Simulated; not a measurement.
A surface is cut from this relaxed crystal of Hf$_{3}$N$_{2}$:

```cif
data_structure
_symmetry_space_group_name_H-M 'R-3m:H'
_symmetry_Int_Tables_number 166
_cell_length_a 3.2261
_cell_length_b 3.2261
_cell_length_c 23.3815
_cell_angle_alpha 90.000
_cell_angle_beta 90.000
_cell_angle_gamma 120.000
_cell_volume 210.74
loop_
_atom_site_label
_atom_site_type_symbol
_atom_site_symmetry_multiplicity
_atom_site_Wyckoff_symbol
_atom_site_fract_x
_atom_site_fract_y
_atom_site_fract_z
_atom_site_occupancy
Hf1 Hf 6 c 0.00000 0.00000 0.77927 1
Hf2 Hf 3 a 0.00000 0.00000 0.00000 1
N1 N 6 c 0.66667 0.33333 0.94482 1
```

Miller indices refer to the conventional cell of R-3m (No. 166), a = 3.226 Å, b = 3.226 Å, c = 23.382 Å, α = 90.00°, β = 90.00°, γ = 120.00°.

The (101) slab of 20 planes, 10.6 Å thick with 15 Å of vacuum as cut; outer planes Hf (top) and N (bottom).

Computed with DFT PBE, scalar-relativistic, plane waves, PAW. Settings: cutoff 420 eV, Γ-centred mesh 11×5×1 on the computed 20-atom cell, Gaussian smearing of 0.10 eV; no spin polarisation. The cell repeats along c with a dipole correction in the vacuum.

The slab's inner planes relax by over 3 % too, so it holds no bulk-like region.

With the atoms at the bulk's places:

| Quantity | Value |
| --- | --- |
| Surface energy (mean of both faces) | 3.55 J/m² |
| Work function | 3.79 eV (top), 6.38 eV (bottom) |
| Dipole of the slab along +c, per cell | 0.36 e·Å |

Task: What changes when all atoms relax?

Result: The energy falls by 0.982 J/m² a face, and the largest move is 0.32 Å.

* Surface energy (mean of both faces): 2.57 J/m²
* Work function: 3.83 eV (top), 4.75 eV (bottom)
* Dipole of the slab along +c, per cell: 0.13 e·Å

```csv
plane (bottom to top),atoms,"spacing to next, bulk (Å)",relaxed (Å),change (%)
1,N,0.619,0.645,+4.3
2,N,0.465,0.111,-76.1
3,Hf,0.612,0.441,-28.0
4,Hf,0.612,0.915,+49.5
5,Hf,0.465,0.363,-22.0
6,N,0.619,0.673,+8.7
7,N,0.465,0.441,-5.4
8,Hf,0.612,0.588,-3.9
9,Hf,0.612,0.715,+16.8
10,Hf,0.465,0.352,-24.3
11,N,0.619,0.646,+4.4
12,N,0.465,0.445,-4.3
13,Hf,0.612,0.672,+9.7
14,Hf,0.612,0.606,-1.0
15,Hf,0.465,0.435,-6.4
16,N,0.619,0.597,-3.5
17,N,0.465,0.435,-6.6
18,Hf,0.612,0.652,+6.4
19,Hf,0.612,0.572,-6.6
20,Hf,,,
```

With no bulk-like middle, the error of these values can't be bounded. The cut goes through a narrower spacing than the widest between these planes, so another termination is probably cheaper.

Spin-orbit coupling is left out, which matters for the bands of heavy elements. Hf3N2 comes from a database of computed cells and wasn't matched to a measured crystal.

γ = (E_slab − N·E_bulk)/2A = 8.115 eV / (2 × 25.32 Å²) = 160.2 meV/Å² = 2.57 J/m², with N = 20 atoms. The cut crosses 6 bonds a cell (neighbours within 10 % of the shortest distances), so each costs 1.35 eV on this count. The top two spacings change in opposite senses (-6.6 and +6.4 %). The faces differ by 0.92 eV because the slab carries a dipole: a dipole layer of p per area A shifts the vacuum level by e·p/(ε0·A) = 180.95 V·Å × 0.1281 e·Å / 25.32 Å² = 0.92 eV.

Relaxation acts mainly on the nitrogen-terminated face. Its second N plane sinks almost level with the Hf plane beneath it (-76.1 %), and the work function there drops from 6.38 to 4.75 eV, while the Hf face barely changes. Negatively charged N lying outside Hf forms a dipole layer that raises the barrier for electrons. Drawing N inward flattens this layer and probably also restores some of the Hf–N bonding lost in the cut. On the Hf face, the d electrons left over in this metal-rich nitride can screen the missing neighbours, which fits the smaller shifts there. The distortion doesn't fade steadily from the N face, however: the spacings above planes 9 and 10 still change by +16.8 and -24.3 %.

The pattern suggests that the N face gains most of the relaxation energy, but a mean over two unlike faces can't confirm it. Nor is 1.35 eV a Hf–N bond energy, since it also contains relaxation and the change in metallic bonding.

Wall time of the runs, where recorded: PBE single point (2 runs, 5 to 20 atoms), 36 s to 7.4 min each; PBE cell relaxation (5 atoms), 5.5 min; PBE relaxation (20 atoms), 44 min. They ran on 4 threads of Arm Neoverse N1. Launch command: `dft run input.yaml --threads 4 --pin off --max-ram 9216MiB --backend cpu --events-out ev --progress --plain --runs-dir out`. The times give a sense of scale, and aren't a controlled comparison. The hosts were shared with other jobs. The program was a development build.
